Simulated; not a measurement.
# ZnSe (Stilleite): gaps at several levels of theory, part 1 of 2

Aim: the gap, band edges and levels at named points of ZnSe (Stilleite).

Computed with an electronic-structure code (DFT PBE, scalar-relativistic, plane waves, PAW, unless a step's input says otherwise).

That is the level of the relaxation; later steps name their own.

1 further run of the same task is left out (set aside as unsound or not needed).

**Experimental background.**

From “Alloy Disordering Effects on the Thermal Conductivity and Energy Gap Temperature Dependence of Cd1−xZnxSe Ternary Crystals Grown by the Bridgman Method”, 2023, pmc:10253836, for a bulk crystal of ZnSe at 300 K: band gap 2.695 ± 0.003 eV (an exciton energy, a little under the gap).

The runs below are set against these values where they give the same quantity.

### Step 1. Starting point

Symmetry: F-43m, No. 216, cubic system. Conventional cell: a = 5.732 Å, b = 5.732 Å, c = 5.732 Å, α = 90.00°, β = 90.00°, γ = 90.00°. Zn (site symmetry -43m) is surrounded by 4 Se at 2.48 Å. Se (site symmetry -43m) has 4 Zn at 2.48 Å as nearest neighbours.

Structure file:

```cif
data_structure
_symmetry_space_group_name_H-M 'P 1'
_symmetry_Int_Tables_number 1
_cell_length_a 4.0530
_cell_length_b 4.0530
_cell_length_c 4.0530
_cell_angle_alpha 60.000
_cell_angle_beta 60.000
_cell_angle_gamma 60.000
_cell_volume 47.08
loop_
_atom_site_label
_atom_site_type_symbol
_atom_site_fract_x
_atom_site_fract_y
_atom_site_fract_z
_atom_site_occupancy
Zn1 Zn 0.00000 0.00000 0.00000 1
Se1 Se 0.25000 0.25000 0.25000 1
```

This cell was relaxed beforehand with the same method: volume 23.54 Å³/atom, gap on the mesh 1.15 eV.

### Step 2. Band edges over the whole zone

input.yaml

```yaml
crystal:
  lattice:
    - [0.0, 2.8659201969, 2.8659201969]
    - [2.8659201969, 0.0, 2.8659201969]
    - [2.8659201969, 2.8659201969, 0.0]
  atoms:
    - { symbol: Zn, position: [0.0, 0.0, 0.0] }
    - { symbol: Se, position: [0.25, 0.25, 0.25] }
basis:
  ecutwfc: 420
kpoints:
  mp_grid: { grid: [8, 8, 8] }
  band_path: { path: [VBM, CBM], npoints: 2 }
hamiltonian:
  xc: pbe
scf:
  occupations: { method: gaussian, width: 0.02 }
output:
  forces: true
  stress: true
  eigenvalues: true
```

Run with:

```sh
$ dft run input.yaml --threads 2 --pin off --max-ram 5120MiB --backend cpu --events-out ev --progress --plain --runs-dir out
```

Output:

```text
Warning: RAYON_NUM_THREADS=2 ignored (pool sized by the plan → 2); use --threads N
Engine: dft, x86_64-unknown-linux-gnu
Pseudopotentials: kind: paw
Pseudopotential: Zn, paw, valence charge 12, recommended cutoff 420 eV (normal), Zn.paw
Pseudopotential: Se, paw, valence charge 16, recommended cutoff 420 eV (normal), Se.paw
Functional definition: PBE
  parameter kappa = 0.804
  parameter beta = 0.06672455060314922
  exchange = pbe_x(kappa = kappa, mu = beta*pi^2/3)
  correlation = pbe_c(beta = beta)
Crystal: 2 atoms, lattice volume = 47.078 Å³
Basis set: ecut = 420 eV, 941 PW (Γ), exchange–correlation on 60×60×60 points (8 copies of the dense FFT grid, shifted against one another)
Bands: 18, of which v1, the nominal top of the filled ones, is band 14 counted from 1 (13 counted from 0)
Symmetry: 24 space group operations
Space group: F-43m (ITA 216), of the structure as read, at distance tolerance 3.6e-5 Å
k-points: 29 of 512 (time reversal used)
Non-local potential: Zn, projectors of the file, l = 0: 2, l = 1: 2, l = 2: 3, l = 3: 1
Non-local potential: Se, projectors of the file, l = 0: 2, l = 1: 2, l = 2: 3, l = 3: 1
PAW form: soft (Blöchl's): semilocal exchange-correlation on the pseudo side does not see the compensation charge
PAW one-centre angular grid: Zn, 590 points (default); XC on 64 Gauss nodes
PAW one-centre angular grid: Se, 590 points (default); XC on 64 Gauss nodes
Initial density: superposition of atomic densities (neutral atoms: chi_scale 0, normalization atom), corrected by the library's trained network
Initial wavefunctions: pseudopotential atomic-orbital guess
Functional: x = pbe(κ = 0.804, μ = 0.2195149727645171), c = pbe(β = 0.06672455060314922)
SCF iter   1: F=—  HF=-8789.536568 eV  |F-HF|=—  |Δ(HF+E_count)|=         —  Δρ=7.92e-4  dr2=4.92e-4  ethr=1.77e-3  ⟨swp⟩=6.1  Hψ=2657  notcnv=0
preconditioner: auto → none  [insulator: Δε(μ)=1.147 eV  Ē_g=11.755 eV  σ=0.020 eV  W_gap=1.00  n_scr=14 (ndim 8)  ℏωp=23.0 eV  f_vac=0.132  D(μ)=0.00/eV (n_scr^D=0)  ε∞_Penn≈4.8]
SCF iter   2: F=—  HF=-8789.536332 eV  |F-HF|=—  |Δ(HF+E_count)|=   2.35e-4  Δρ=4.00e-4  dr2=3.93e-5  ethr=1.76e-6  ⟨swp⟩=2.1  Hψ=1053  notcnv=0
SCF iter   3: F=—  HF=-8789.536352 eV  |F-HF|=—  |Δ(HF+E_count)|=   2.01e-5  Δρ=1.84e-4  dr2=1.06e-5  ethr=1.40e-7  ⟨swp⟩=2.0  Hψ=754  notcnv=0
SCF iter   4: F=—  HF=-8789.536355 eV  |F-HF|=—  |Δ(HF+E_count)|=   2.56e-6  Δρ=7.73e-5  dr2=1.26e-6  ethr=3.80e-8  ⟨swp⟩=2.0  Hψ=754  notcnv=0
iter 5 did not close the SCF: its close was put off for the readings that it lacked (scf_convergence_deferred on its scf_iter line)
SCF iter   5: F=-8789.536360 eV  HF=-8789.536360 eV  |F-HF|=7.50e-8  |Δ(HF+E_count)|=   4.99e-6  Δρ=8.33e-6  dr2=2.89e-8  ethr=4.49e-9  ⟨swp⟩=2.0  Hψ=783  notcnv=0
SCF iter   6: F=-8789.536360 eV  HF=-8789.536360 eV  |F-HF|=2.04e-9  |Δ(HF+E_count)|=   9.12e-8  Δρ=2.80e-6  dr2=2.82e-9  ethr=1.03e-10  ⟨swp⟩=2.9  Hψ=1915  notcnv=0
SCF 1 converged in 6 iterations: F = -8789.536360 eV  dr2 = 2.82e-9
NSCF: frozen V_eff on 16 k-points
NSCF: frozen V_eff on 16 k-points
NSCF: frozen V_eff on 7 k-points
NSCF: frozen V_eff on 2 k-points
NSCF: frozen V_eff on 2 k-points
NSCF: frozen V_eff on 2 k-points
NSCF: frozen V_eff on 2 k-points
NSCF: frozen V_eff on 2 k-points
NSCF: frozen V_eff on 2 k-points
NSCF: frozen V_eff on 3 k-points
SCF converged after 6 iterations
Free energy (F): -8789.536360 eV
Harris-Foulkes:  -8789.536360 eV  (|F-HF|=2.04e-9)
Internal energy: -8789.536360 eV  (E = F + TS)
E sigma→0 (E₀):  -8789.536360 eV
Fermi energy:    6.900763 eV
--- Per-component energies (eV) ---
  E_band       = -391.604939
  E_kinetic    = 249.347158
  E_local      = -4441.556848  (includes V_loc(G=0)·N_el)
  E_nonlocal   = 18.688233
  E_hartree    = 2055.233911
  E_xc         = -241.034957
  E_vxc        = -149.662829  (∫ρ·V_xc dr)
  E_paw        = -3739.765420  (= ΣΔE_a)
  E_vpaw       = -178.885162  (= ΣTr[D̂ρ^β])
  E_aug_tail   = -0.000935  (compensation charges beyond the density's cutoff)
  E_ewald      = -2690.447502
  E_smearing   = -0.000000  (= −TS)
  E_closure    = 0.000000  (closes the sum)
  Σ components = -8789.536360   (vs F -8789.536360, Δ=0.00e0)
--- Forces (eV/Å), atoms counted from 1 ---
  atom   1  Zn     0.00000000    -0.00000000    -0.00000000
  atom   2  Se    -0.00000000     0.00000000     0.00000000
  max |Σ_I F_I| component: 1.48e-16 eV/Å
--- Stress (GPa, compression-positive) ---
        0.029929       0.000000      -0.000000
        0.000000       0.029929       0.000000
       -0.000000       0.000000       0.029929
  P = ⅓ Tr σ = 0.0299 GPa (0.299 kbar)
--- Band table (eV; the first three rows and the last of 29) ---
  k-point 0: bands = ["-40.4594", "-40.4594", "-40.4594", "-40.4556", "-40.4556", "-6.7274", "-0.0999", "-0.0999", "-0.0999", "0.2410", "0.2410", "6.3233", "6.3233", "6.3233", "7.4778", "12.1425", "12.1425", "12.1425"]
  k-point 1: bands = ["-40.4594", "-40.4594", "-40.4594", "-40.4556", "-40.4556", "-6.6332", "-0.0911", "-0.0853", "-0.0853", "0.2398", "0.2398", "5.0278", "6.1808", "6.1808", "8.4726", "12.0587", "12.3849", "12.3849"]
  k-point 2: bands = ["-40.4594", "-40.4594", "-40.4594", "-40.4556", "-40.4556", "-6.3896", "-0.0530", "-0.0530", "-0.0329", "0.2413", "0.2413", "3.3642", "5.8746", "5.8746", "8.9823", "12.7525", "12.7525", "12.7936"]
  k-point 28: bands = ["-40.4594", "-40.4593", "-40.4591", "-40.4556", "-40.4555", "-5.7425", "0.0150", "0.0901", "0.2134", "0.2151", "0.5148", "1.8029", "3.6992", "3.8168", "11.7189", "11.8068", "13.2172", "14.0397"]
```

Wall time 2.2 s (2 threads of Intel Xeon at 2.60GHz (Ice Lake), shared host); peak memory 0.4 GiB.

### Step 3. The run at PBE on the hybrid's mesh

Edit input.yaml of step 2 so:

```diff
@@ -11,4 +11,12 @@
 kpoints:
-  mp_grid: { grid: [8, 8, 8] }
-  band_path: { path: [VBM, CBM], npoints: 2 }
+  mp_grid: { grid: [6, 6, 6] }
+  band_path:
+    path:
+      - [0.0, 0.0, 0.0]
+      - [-0.5, -0.5, 0.0]
+      - [-0.375, -0.375, 0.25]
+      - [-0.375, 0.0, 0.375]
+      - [0.0, 0.0, 0.5]
+      - [-0.5, -0.25, 0.25]
+    npoints: 1
 hamiltonian:
@@ -17,2 +25,3 @@
   occupations: { method: gaussian, width: 0.02 }
+  n_extra_bands: 4
 output:
```

Run with:

```sh
$ dft run input.yaml --threads 2 --pin off --max-ram 5120MiB --backend cpu --events-out ev --progress --plain --runs-dir out
```

Output:

```text
Warning: RAYON_NUM_THREADS=2 ignored (pool sized by the plan → 2); use --threads N
scf.n_extra_bands = 4 over 14 filled bands (N_el = 28.0): the run solves 18 bands
[... 9 set-up lines as earlier in the session ...]
Crystal: 2 atoms, lattice volume = 47.078 Å³
Basis set: ecut = 420 eV, 941 PW (Γ), exchange–correlation on 60×60×60 points (8 copies of the dense FFT grid, shifted against one another)
Bands: 18, of which v1, the nominal top of the filled ones, is band 14 counted from 1 (13 counted from 0)
[... 2 set-up lines as earlier in the session ...]
k-points: 16 of 216 (time reversal used)
[... 8 set-up lines as earlier in the session ...]
SCF iter   1: F=—  HF=-8789.531509 eV  |F-HF|=—  |Δ(HF+E_count)|=         —  Δρ=6.63e-4  dr2=3.31e-4  ethr=1.77e-3  ⟨swp⟩=6.0  Hψ=1431  notcnv=0
preconditioner: auto → none  [insulator: Δε(μ)=1.147 eV  Ē_g=11.755 eV  σ=0.020 eV  W_gap=1.00  n_scr=14 (ndim 8)  ℏωp=23.0 eV  f_vac=0.132  D(μ)=0.00/eV (n_scr^D=0)  ε∞_Penn≈4.8]
SCF iter   2: F=—  HF=-8789.531390 eV  |F-HF|=—  |Δ(HF+E_count)|=   1.19e-4  Δρ=3.46e-4  dr2=2.88e-5  ethr=1.18e-6  ⟨swp⟩=2.5  Hψ=620  notcnv=0
SCF iter   3: F=—  HF=-8789.531409 eV  |F-HF|=—  |Δ(HF+E_count)|=   1.91e-5  Δρ=1.59e-4  dr2=7.48e-6  ethr=1.03e-7  ⟨swp⟩=2.0  Hψ=417  notcnv=0
SCF iter   4: F=—  HF=-8789.531413 eV  |F-HF|=—  |Δ(HF+E_count)|=   4.21e-6  Δρ=6.65e-5  dr2=8.54e-7  ethr=2.67e-8  ⟨swp⟩=2.0  Hψ=416  notcnv=0
iter 5 did not close the SCF: its close was put off for the readings that it lacked (scf_convergence_deferred on its scf_iter line)
SCF iter   5: F=-8789.531418 eV  HF=-8789.531418 eV  |F-HF|=5.34e-8  |Δ(HF+E_count)|=   4.42e-6  Δρ=7.30e-6  dr2=2.52e-8  ethr=3.05e-9  ⟨swp⟩=2.0  Hψ=434  notcnv=0
SCF iter   6: F=-8789.531418 eV  HF=-8789.531418 eV  |F-HF|=3.60e-10  |Δ(HF+E_count)|=   6.90e-8  Δρ=2.51e-6  dr2=2.71e-9  ethr=9.01e-11  ⟨swp⟩=2.9  Hψ=1066  notcnv=0
SCF 1 converged in 6 iterations: F = -8789.531418 eV  dr2 = 2.71e-9
NSCF: frozen V_eff on 6 k-points
SCF converged after 6 iterations
Free energy (F): -8789.531418 eV
Harris-Foulkes:  -8789.531418 eV  (|F-HF|=3.60e-10)
Internal energy: -8789.531418 eV  (E = F + TS)
E sigma→0 (E₀):  -8789.531418 eV
Fermi energy:    6.903340 eV
--- Per-component energies (eV) ---
  E_band       = -391.507376
  E_kinetic    = 249.375843
  E_local      = -4441.682679  (includes V_loc(G=0)·N_el)
  E_nonlocal   = 18.706521
  E_hartree    = 2055.343699
  E_xc         = -241.035928
  E_vxc        = -149.665201  (∫ρ·V_xc dr)
  E_paw        = -3739.790436  (= ΣΔE_a)
  E_vpaw       = -178.926019  (= ΣTr[D̂ρ^β])
  E_aug_tail   = -0.000935  (compensation charges beyond the density's cutoff)
  E_ewald      = -2690.447502
  E_smearing   = -0.000000  (= −TS)
  E_closure    = 0.000000  (closes the sum)
  Σ components = -8789.531418   (vs F -8789.531418, Δ=0.00e0)
--- Forces (eV/Å), atoms counted from 1 ---
  atom   1  Zn     0.00000000    -0.00000000    -0.00000000
  atom   2  Se    -0.00000000    -0.00000000    -0.00000000
  max |Σ_I F_I| component: 2.22e-16 eV/Å
--- Stress (GPa, compression-positive) ---
        0.048041       0.000000      -0.000000
        0.000000       0.048041       0.000000
       -0.000000       0.000000       0.048041
  P = ⅓ Tr σ = 0.0480 GPa (0.480 kbar)
--- Band table (eV; the first three rows and the last of 16) ---
  k-point 0: bands = ["-40.4522", "-40.4522", "-40.4522", "-40.4483", "-40.4483", "-6.7235", "-0.1001", "-0.1001", "-0.1001", "0.2405", "0.2405", "6.3267", "6.3267", "6.3267", "7.4796", "12.1433", "12.1433", "12.1433"]
  k-point 1: bands = ["-40.4522", "-40.4522", "-40.4522", "-40.4483", "-40.4483", "-6.5604", "-0.0806", "-0.0755", "-0.0755", "0.2391", "0.2391", "4.4626", "6.0894", "6.0894", "8.7590", "12.1638", "12.5285", "12.5285"]
  k-point 2: bands = ["-40.4522", "-40.4521", "-40.4521", "-40.4483", "-40.4483", "-6.1967", "-0.0340", "-0.0340", "0.0728", "0.2466", "0.2466", "2.3992", "5.6851", "5.6851", "8.9370", "12.8022", "12.8022", "13.7615"]
  k-point 15: bands = ["-40.4522", "-40.4520", "-40.4519", "-40.4484", "-40.4482", "-5.7392", "0.0004", "0.0986", "0.1683", "0.2543", "0.4888", "1.7800", "3.8355", "3.9208", "10.8210", "11.0526", "14.4862", "14.8472"]
```

Wall time 0.98 s (2 threads of Intel Xeon at 2.60GHz (Ice Lake), shared host); peak memory 0.38 GiB.

Levels at named points, in eV from the top of the last band filled by count:

```csv
point,band 12,band 13,band 14,band 15,band 16,band 17
Γ,0.00,0.00,0.00,1.15,5.82,5.82
X,-4.61,-2.07,-2.07,3.06,3.46,10.49
U,-4.55,-2.92,-1.69,3.61,5.52,8.94
K,-4.55,-2.92,-1.69,3.61,5.52,8.94
L,-5.01,-0.82,-0.82,2.48,6.39,6.39
W,-4.52,-2.62,-2.51,5.39,5.48,6.89
```

(Continued in part 2 of 2.)
